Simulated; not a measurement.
# SrHfN₂ (R-3m): from strained cells to moduli

```
Sr Hf N
1.0
     1.65985    0.95832    5.86127
    -1.65985    0.95832    5.86127
     0.00000   -1.91663    5.86127
Sr Hf N
1 1 2
Direct
  0.00000 0.00000 0.00000
  0.50000 0.50000 0.50000
  0.23313 0.23313 0.23313
  0.76687 0.76687 0.76687
```

Level of theory, where no other is named: PBEsol, all-electron LAPW, scalar-relativistic. k mesh 12×12×12, strains of ±0.003, fixed occupations, basis error target 1 meV/atom. The cell was relaxed by PAW under this functional. This phase needn't be the one found at ambient conditions.

The cell is trigonal and carries a residual pressure of 0.02 GPa at this level. Each strain component that symmetry leaves independent is applied at ±0.003, the ions relax wherever a strain frees them, and the stress (tension positive, GPa) is read. Shears are engineering strains, γ = 2ε.

| strain | size | σxx | σyy | σzz | σyz | σxz | σxy |
| --- | --- | --- | --- | --- | --- | --- | --- |
| xx | -0.003 | -1.0535 | -0.2768 | -0.2386 | -0.0485 | 0.0000 | 0.0000 |
| xx | +0.003 | 0.9666 | 0.2059 | 0.2237 | 0.0448 | 0.0000 | 0.0000 |
| zz | -0.003 | -0.2698 | -0.2698 | -1.0991 | 0.0000 | 0.0000 | 0.0000 |
| zz | +0.003 | 0.1927 | 0.1927 | 1.0789 | 0.0000 | 0.0000 | 0.0000 |
| yz | -0.003 | -0.0816 | 0.0111 | -0.0081 | -0.3347 | 0.0000 | 0.0000 |
| yz | +0.003 | 0.0116 | -0.0822 | -0.0081 | 0.3377 | 0.0000 | 0.0000 |

A central difference gives one constant, for example C11 ≈ (0.9666 − (-1.0535))/(0.006) = 336.7 GPa; the program then imposes the crystal's symmetry on the whole matrix.

Task: What are the independent elastic constants?

Result: C11 = 336.7, C12 = 80.4, C13 = 77.1, C14 = 15.5, C33 = 363.0, C44 = 112.1 GPa.

Task: Is the crystal stable against homogeneous strain?

Result: The least eigenvalue of the 6×6 matrix is 102.6 GPa, so yes.

Task: What moduli does a random aggregate of grains have?

Result: Voigt and Reuss bounds: B from 167.1 to 167.3 and G from 121.3 to 123.9 GPa; their means are B = 167.2 and G = 122.6 GPa. Then E = 9BG/(3B + G) = 295.6 GPa, ν = (3B − 2G)/(6B + 2G) = 0.205 and B/G = 1.36, on the brittle side of Pugh's 1.75 (a rule of thumb, made for metals; it doesn't predict ductility here).

Task: With the density of 8.731 g/cm³, how fast does sound travel, and what Debye temperature follows?

Result: 

```csv
direction,slow (m/s),middle (m/s),fast (m/s)
x,3428,3970,6210
y,3565,3831,6220
z,3583,3583,6448
```

The mean of v⁻³ over directions and branches gives v_m = 4131 m/s and θ_D = (ħ/k_B) v_m (6π²n)^(1/3) = 511 K, n being atoms per volume. Young's modulus spans 256 to 335 GPa over directions, and the universal anisotropy index is 0.11.

Task: How far do the constants move if PAW replaces LAPW in the same cell?

Result: 

| constant | LAPW (GPa) | PAW (GPa) | difference |
| --- | --- | --- | --- |
| C11 | 336.7 | 336.7 | 0.0 |
| C12 | 80.4 | 80.3 | -0.1 |
| C13 | 77.1 | 77.0 | -0.1 |
| C14 | 15.5 | 15.6 | 0.1 |
| C33 | 363.0 | 362.6 | -0.4 |
| C44 | 112.1 | 111.9 | -0.2 |

Limits of these numbers: no spin-orbit coupling on heavy atoms; the gap is tiny at this level, and band order or a closed gap can change these values; the frozen-core PAW files of the compared runs were fitted under PBE, their cores solved anew for this functional.

Time and hardware: of two timed runs behind this (PBEsol elastic-constant; inputs of 4 atoms), the shorter took 12 min of wall time and the longer 2.1 h, on 2 threads of Arm Neoverse N1. Launch command: `dft run input.yaml --threads 2 --pin off --max-ram 5120MiB --backend cpu --events-out ev --progress --plain --runs-dir out`. The hosts were shared, and the program was a development build.
